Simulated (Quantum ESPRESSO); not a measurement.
# Ni2C in Quantum ESPRESSO: single point with rev-vdW-DF2

Aim: the single point of Ni2C with rev-vdW-DF2.

Everything below comes from runs of Quantum ESPRESSO 7.5. Logs are shortened: lines on timing, memory, paths and dates and some standing lists are left out, and cuts for length are marked.

### Step 1. The structure

The cell holds a slab with vacuum, 6 atoms: a = 2.492 Å, b = 2.492 Å, c = 21.502 Å, α = 90.00°, β = 90.00°, γ = 120.00°.

The cell was built by a generator and needn't be a form met in nature.

### Step 2. Single point, rev-vdW-DF2, collinear spin, ferromagnetic start

File pw.in:

```
&CONTROL
  calculation = 'scf'
  prefix = 'pwscf'
  outdir = './tmp'
  pseudo_dir = './pseudo'
  tprnfor = .true.
  tstress = .true.
  disk_io = 'nowf'
/
&SYSTEM
  ibrav = 0
  nat = 6
  ntyp = 2
  ecutwfc = 55
  ecutrho = 440
  nbnd = 55
  input_dft = 'vdw-df2-b86r'
  occupations = 'smearing'
  smearing = 'mv'
  degauss = 0.0110248
  nspin = 2
  starting_magnetization(1) = 0.0556
  starting_magnetization(2) = 0
/
&ELECTRONS
  conv_thr = 1.2d-09
  electron_maxstep = 120
  mixing_beta = 0.3
/
ATOMIC_SPECIES
Ni    58.6934 ni_pbe_v1.4.uspp.F.UPF
C     12.0110 C.pbe-n-kjpaw_psl.1.0.0.UPF
CELL_PARAMETERS angstrom
   2.4920000000    0.0000000000    0.0000000000
  -1.2460000000    2.1581353062    0.0000000000
   0.0000000000    0.0000000000   21.5020000000
ATOMIC_POSITIONS crystal
Ni     0.0000000000    0.0000000000    0.3022974607
Ni     0.3333333333    0.6666666667    0.3968933123
Ni     0.6666666667    0.3333333333    0.4914891638
Ni     0.0000000000    0.0000000000    0.5860850153
C      0.0000000000    0.0000000000    0.6977025393
C      0.3333333333    0.6666666667    0.6977025393
K_POINTS automatic
10 10 1 0 0 0
```

Potentials or basis: SSSP 1.3 efficiency PBE.

Started as:

```sh
OMP_NUM_THREADS=1 pw.x -in pw.in > pw.out
```

pw.out:

```text
This program is part of the open-source Quantum ESPRESSO suite
     for quantum simulation of materials; please cite
         "P. Giannozzi et al., J. Phys.:Condens. Matter 21 395502 (2009);
         "P. Giannozzi et al., J. Phys.:Condens. Matter 29 465901 (2017);
         "P. Giannozzi et al., J. Chem. Phys. 152 154105 (2020);
     in publications or presentations arising from this work. More details at

     file C.pbe-n-kjpaw_psl.1.0.0.UPF: wavefunction(s)  2S 2P renormalized

     IMPORTANT: XC functional enforced from input :
     Exchange-correlation= VDW-DF2-B86R
                           (   1   4  26   0   2   0   0)
     Any further DFT definition will be discarded
     Please, verify this is what you really want

     Message from routine setup:
     using ibrav=0 with symmetry is DISCOURAGED, use correct ibrav instead

     G-vector sticks info
     --------------------
     sticks:   dense  smooth     PW     G-vecs:    dense   smooth      PW
     Sum         673     337    109               121783    42911    7391

     Using Slab Decomposition

     bravais-lattice index     =            0
     lattice parameter (alat)  =       4.7092  a.u.
     unit-cell volume          =     780.3729 (a.u.)^3
     number of atoms/cell      =            6
     number of atomic types    =            2
     number of electrons       =        80.00
     number of Kohn-Sham states=           55
     kinetic-energy cutoff     =      55.0000  Ry
     charge density cutoff     =     440.0000  Ry
     scf convergence threshold =      1.2E-09
     mixing beta               =       0.3000
     number of iterations used =            8  plain     mixing
     Exchange-correlation= VDW-DF2-B86R
                           (   1   4  26   0   2   0   0)

     celldm(1)=   4.709198  celldm(2)=   0.000000  celldm(3)=   0.000000
     celldm(4)=   0.000000  celldm(5)=   0.000000  celldm(6)=   0.000000

     crystal axes: (cart. coord. in units of alat)
               a(1) = (   1.000000   0.000000   0.000000 )
               a(2) = (  -0.500000   0.866025   0.000000 )
               a(3) = (   0.000000   0.000000   8.628411 )

     reciprocal axes: (cart. coord. in units 2 pi/alat)
               b(1) = (  1.000000  0.577350 -0.000000 )
               b(2) = (  0.000000  1.154701  0.000000 )
               b(3) = (  0.000000 -0.000000  0.115896 )

     PseudoPot. # 1 for Ni read from file:
     ni_pbe_v1.4.uspp.F.UPF
     Pseudo is Ultrasoft + core correction, Zval = 18.0
     Generated by new atomic code, or converted to UPF format
     Using radial grid of  865 points,  6 beta functions with:
                l(1) =   0
                l(2) =   0
                l(3) =   1
                l(4) =   1
                l(5) =   2
                l(6) =   2
     Q(r) pseudized with 10 coefficients,  rinner =    0.980   0.980   0.980
                                                       0.980   0.980

     PseudoPot. # 2 for C  read from file:
     C.pbe-n-kjpaw_psl.1.0.0.UPF
     Pseudo is Projector augmented-wave + core cor, Zval =  4.0
     Generated using "atomic" code by A. Dal Corso  v.5.1
     Shape of augmentation charge: PSQ
     Using radial grid of 1073 points,  4 beta functions with:
                l(1) =   0
                l(2) =   0
                l(3) =   1
                l(4) =   1
     Q(r) pseudized with 0 coefficients

     atomic species   valence    mass     pseudopotential
     Ni               18.00    58.69340     Ni( 1.00)
     C                 4.00    12.01100     C ( 1.00)

     Starting magnetic structure
     atomic species   magnetization
     Ni              0.056
     C               0.000

      6 Sym. Ops. (no inversion) found

   Cartesian axes

     site n.     atom                  positions (alat units)
         1        Ni     tau(   1) = (   0.0000000   0.0000000   2.6083467  )
         2        Ni     tau(   2) = (  -0.0000000   0.5773503   3.4245586  )
         3        Ni     tau(   3) = (   0.5000000   0.2886751   4.2407705  )
         4        Ni     tau(   4) = (   0.0000000   0.0000000   5.0569823  )
         5        C      tau(   5) = (   0.0000000   0.0000000   6.0200642  )
         6        C      tau(   6) = (  -0.0000000   0.5773503   6.0200642  )

     number of k points=    14  Marzari-Vanderbilt smearing, width (Ry)=  0.0110
                       cart. coord. in units 2pi/alat
        k(    1) = (   0.0000000   0.0000000   0.0000000), wk =   0.0100000
        k(    2) = (   0.0000000   0.1154701   0.0000000), wk =   0.0600000
        k(    3) = (   0.0000000   0.2309401   0.0000000), wk =   0.0600000
        k(    4) = (   0.0000000   0.3464102   0.0000000), wk =   0.0600000
        k(    5) = (   0.0000000   0.4618802   0.0000000), wk =   0.0600000
        k(    6) = (   0.0000000  -0.5773503   0.0000000), wk =   0.0300000
[... 29 lines left out ...]
     %                                                                      %
     %   T. Thonhauser et al., PRL 115, 136402 (2015).                      %
     %   T. Thonhauser et al., PRB 76, 125112 (2007).                       %
     %   K. Berland et al., Rep. Prog. Phys. 78, 066501 (2015).             %
     %   D.C. Langreth et al., J. Phys.: Condens. Matter 21, 084203 (2009). %
     %                                                                      %
     % If you are calculating stress with vdW-DF, please also cite:         %
     %                                                                      %
     %   R. Sabatini et al., J. Phys.: Condens. Matter 24, 424209 (2012).   %
     %   C.M. Frostenson et al., Electr. Struct. 4, 014001 (2022).          %
     %                                                                      %
     %%%%%%%%%%%%%%%%%%%%%%%%%%%%%%%%%%%%%%%%%%%%%%%%%%%%%%%%%%%%%%%%%%%%%%%%

     %%%%%%%%%%%%%%%%%%%%%%%%%%%%%%%%%%%%%%%%%%%%%%%%%%%%%%%%%%%%%%%%%%%%%%%%
     %                                                                      %
     %  vdW-DF NEWS:                                                        %
     %                                                                      %
     %  * vdW-DF3 is now available. DOI: 10.1021/acs.jctc.0c00471           %
     %    use with input_dft = 'vdW-DF3-opt1' or 'vdW-DF3-opt2'             %
     %                                                                      %
     %  * Unscreened and range-separated hybrid vdW-DF-cx functionals       %
     %    DOI: 10.1063/1.4986522 and 10.1088/1361-648X/ac2ad2               %
     %    use with input_dft = 'vdW-DF-cx0'    and 'vdW-DF-ahcx'            %
     %  * Unscreened and range-separated hybrid vdW-DF2-b86r functionals    %
     %    DOI: 10.1063/1.4986522 and DOI: 10.1103/PhysRevX.12.041003        %
     %    use with input_dft = 'vdW-DF2-br0' and 'vdW-DF2-ahbr'             %
     %                                                                      %
     %%%%%%%%%%%%%%%%%%%%%%%%%%%%%%%%%%%%%%%%%%%%%%%%%%%%%%%%%%%%%%%%%%%%%%%%

     Starting wfcs are   60 randomized atomic wfcs

     Self-consistent Calculation

     iteration #  1     ecut=    55.00 Ry     beta= 0.30
     Davidson diagonalization with overlap
     ethr =  1.00E-02,  avg # of iterations = 10.8

     negative rho (up, down):  2.289E-06 1.971E-06
[... 547 lines left out ...]
     iteration # 47     ecut=    55.00 Ry     beta= 0.30
     Davidson diagonalization with overlap
     ethr =  2.44E-12,  avg # of iterations =  1.1

     negative rho (up, down):  6.383E-05 1.135E-04

     Magnetic moment per site  (integrated on atomic sphere of radius R)
     atom   1 (R=0.397)  charge= 16.4400  magn=  0.7499
     atom   2 (R=0.397)  charge= 16.4951  magn=  0.7620
     atom   3 (R=0.397)  charge= 16.4939  magn=  0.7439
     atom   4 (R=0.397)  charge= 16.4852  magn=  0.6481
     atom   5 (R=0.238)  charge=  1.7388  magn= -0.0105
     atom   6 (R=0.238)  charge=  1.7314  magn=  0.0081

     End of self-consistent calculation

 ------ SPIN UP ------------

          k = 0.0000 0.0000 0.0000 (  5447 PWs)   bands (ev):

   -98.1083 -98.0847 -97.7480 -97.7412 -58.5816 -58.4753 -58.4174 -58.4174
   -58.3917 -58.3917 -58.1231 -58.1231 -58.1230 -58.1230 -58.0538 -58.0459
   -14.3914  -3.5310  -2.7923  -1.3700   0.1965   0.7375   1.8003   1.8003
     3.0085   3.0838   3.1778   3.1778   3.2084   3.2084   3.4686   3.4686
     3.5193   3.5356   3.5356   4.2413   4.2413   4.4112   4.4112   4.7900
     4.7900   4.9417   4.9417   5.3494   7.0759   8.9276   9.6728  10.9940
    12.4098  13.0346  13.0346  14.3823  15.2374  15.7540  16.7363
[... 33 lines left out ...]
   -98.0859 -98.0674 -97.7284 -97.7214 -58.5757 -58.5614 -58.5098 -58.4751
   -58.4571 -58.4255 -58.2684 -58.2667 -58.1596 -58.1592 -58.0382 -58.0307
   -10.7810  -6.3302  -1.2378   0.4932   0.8105   1.0878   1.5716   1.6118
     1.8962   2.2545   2.8959   3.1356   3.3302   3.3526   3.8534   3.9384
     4.2428   4.5431   4.7833   4.8066   4.8302   4.9294   4.9522   5.0350
     5.0762   5.6564   7.2166   8.1135   9.7363  12.0796  12.2258  12.8930
    13.4855  14.2102  14.7929  15.4212  16.1000  17.0259  17.4785

          k = 0.0000-0.5774 0.0000 (  5348 PWs)   bands (ev):

   -98.0834 -98.0656 -97.7263 -97.7193 -58.5900 -58.5721 -58.5074 -58.4796
   -58.4612 -58.4291 -58.2833 -58.2816 -58.1635 -58.1630 -58.0366 -58.0292
    -9.2885  -8.1636  -1.4639   0.9247   1.0869   1.3609   1.5158   1.6673
     2.0314   2.1908   2.8699   3.0462   3.3080   3.4715   3.9180   4.0600
     4.4093   4.5766   4.9017   4.9399   4.9757   5.0061   5.1991   5.2277
     5.7141   6.8078   7.7154   8.1784   8.5047  11.6205  11.9732  12.4304
    13.5436  14.6957  16.0489  16.2235  16.6947  16.8736  17.6163
[... 73 lines left out ...]
   -98.0807 -98.0636 -97.7240 -97.7170 -58.5563 -58.5430 -58.5275 -58.4976
   -58.4807 -58.4728 -58.2496 -58.2481 -58.2196 -58.2185 -58.0347 -58.0272
    -8.5529  -6.9013  -5.0974   1.8255   1.8967   1.9866   2.1846   2.1996
     2.3159   2.4032   2.7062   2.9336   2.9938   3.3540   3.4655   3.5393
     3.6179   4.0413   4.2403   4.2991   4.6721   4.8183   4.8654   5.0800
     6.0530   8.8089   9.7057  10.9548  11.7526  11.9093  12.9005  13.2343
    14.0767  14.9026  15.5307  15.7964  16.8274  17.1578  17.6196

 ------ SPIN DOWN ----------

          k = 0.0000 0.0000 0.0000 (  5447 PWs)   bands (ev):

   -97.0844 -97.0650 -96.8673 -96.7427 -57.5983 -57.4891 -57.4275 -57.4275
   -57.4097 -57.4097 -57.2829 -57.2385 -57.2385 -57.1323 -57.1323 -57.1100
   -14.3976  -3.5476  -2.8074  -1.3666   0.3186   1.1337   1.8007   1.8007
     3.7459   3.7885   3.9298   3.9298   4.0397   4.0397   4.1049   4.2124
     4.2124   4.3463   4.3463   5.0054   5.0054   5.1647   5.1647   5.4675
     5.5241   5.5241   5.7810   5.7810   7.1677   8.8954   9.6407  10.9748
    12.4665  13.0326  13.0326  14.4932  15.2617  15.7397  16.7227
[... 33 lines left out ...]
   -97.0599 -97.0480 -96.8470 -96.7223 -57.5928 -57.5847 -57.5260 -57.4872
   -57.4701 -57.4439 -57.3867 -57.2823 -57.2762 -57.2706 -57.1699 -57.0948
   -10.7864  -6.3339  -1.2390   0.5783   1.0751   1.4700   2.0126   2.2753
     2.4786   2.8475   3.4229   3.8265   3.9688   4.1082   4.4068   4.6630
     4.8515   5.2663   5.3495   5.6101   5.6646   5.6714   5.8044   5.8829
     5.9856   6.1745   7.4615   8.2038   9.9200  12.0836  12.4960  13.0661
    13.5612  14.3229  14.7794  15.6087  16.0909  17.0865  17.5873

          k = 0.0000-0.5774 0.0000 (  5348 PWs)   bands (ev):

   -97.0572 -97.0464 -96.8448 -96.7202 -57.6084 -57.5969 -57.5225 -57.4921
   -57.4745 -57.4476 -57.4011 -57.2977 -57.2802 -57.2695 -57.1739 -57.0932
    -9.2941  -8.1674  -1.4652   1.3462   1.5266   1.6950   2.1347   2.1974
     2.4207   2.7134   3.3532   3.7489   4.0567   4.0895   4.6271   4.6380
     4.9792   5.2914   5.6804   5.7421   5.8330   5.9270   5.9974   6.0468
     6.1514   7.0952   8.0442   8.3773   8.6606  11.9651  12.0348  12.6840
    13.7204  14.8558  16.1540  16.1997  16.7032  16.9367  17.5874
[... 73 lines left out ...]
   -97.0540 -97.0446 -96.8424 -96.7177 -57.5723 -57.5644 -57.5440 -57.5170
   -57.4963 -57.4863 -57.3682 -57.3378 -57.2676 -57.2629 -57.2320 -57.0912
    -8.5580  -6.9053  -5.0999   2.3593   2.4467   2.4921   2.6215   2.7162
     2.8321   3.0036   3.2379   3.5443   3.6298   3.8994   4.0693   4.1694
     4.1834   4.7628   4.8912   5.0500   5.5514   5.5991   5.7154   5.8319
     6.3422   9.2294  10.0301  11.1931  12.0153  12.1915  13.1581  13.4790
    14.2669  15.0641  15.6514  15.8645  16.8914  17.2461  17.6730

     the Fermi energy is     5.6597 ev

!    total energy              =   -1409.49864484 Ry
     estimated scf accuracy    <          5.5E-10 Ry
     smearing contrib. (-TS)   =      -0.00110404 Ry
     internal energy E=F+TS    =   -1409.49754080 Ry

     The total energy is F=E-TS. E is the sum of the following terms:
     one-electron contribution =   -9815.40524557 Ry
     hartree contribution      =    4925.03787772 Ry
     xc contribution           =    -150.91075079 Ry
     ewald contribution        =    3643.99675426 Ry
     one-center paw contrib.   =     -12.21617642 Ry

     total magnetization       =     2.72 Bohr mag/cell
     absolute magnetization    =     3.16 Bohr mag/cell

     convergence has been achieved in  47 iterations

     negative rho (up, down):  6.383E-05 1.135E-04

     Forces acting on atoms (cartesian axes, Ry/au):

     atom    1 type  1   force =     0.00000000   -0.00000000    0.01397602
     atom    2 type  1   force =     0.00000000    0.00000000   -0.00230046
     atom    3 type  1   force =     0.00000000    0.00000000   -0.00007249
     atom    4 type  1   force =     0.00000000    0.00000000   -0.00495961
     atom    5 type  2   force =     0.00000000    0.00000000   -0.00866340
     atom    6 type  2   force =     0.00000000    0.00000000    0.00201995

     Total force =     0.017446     Total SCF correction =     0.000198

     Computing stress (Cartesian axis) and pressure

     negative rho (up, down):  6.383E-05 1.135E-04
          total   stress  (Ry/bohr**3)                   (kbar)     P=      -40.40
  -0.00029616   0.00000000   0.00000000          -43.57        0.00        0.00
   0.00000000  -0.00029616  -0.00000000            0.00      -43.57       -0.00
   0.00000000  -0.00000000  -0.00023156            0.00       -0.00      -34.06

=------------------------------------------------------------------------------=
   JOB DONE.
=------------------------------------------------------------------------------=
```

Run time: 10 min. Hardware: 1 thread of Intel Xeon 6975P-C (Granite Rapids), shared host; peak memory 0.65 GiB.

Results:

| Property | Result |
| --- | --- |
| Free energy | -19177.2060 eV |
| Largest force | 0.359 eV/Å |
| Band gap on the k mesh | none (metal or under the smearing width) |
| Net moment | 2.72 μB per cell |
| Absolute moment | 3.16 μB per cell |
| Site moments | Ni +0.75, +0.76, +0.74, +0.65; C -0.01, +0.01 μB |
| Valence electrons inside the program's atomic spheres | Ni 16.44, 16.50, 16.49; C 1.74, 1.73 |

Forces in eV/Å, atoms in the order of the input:
```
Ni   0.000  0.000  0.359
Ni   0.000  0.000 -0.059
Ni   0.000  0.000 -0.002
Ni   0.000  0.000 -0.128
C    0.000  0.000 -0.223
C    0.000  0.000  0.052
```

Stress tensor (GPa, compression positive):
```
-4.36  0.00  0.00
 0.00 -4.36  0.00
 0.00  0.00 -3.41
```

Caveat: the potentials were made for another functional, which shifts forces and pressure.
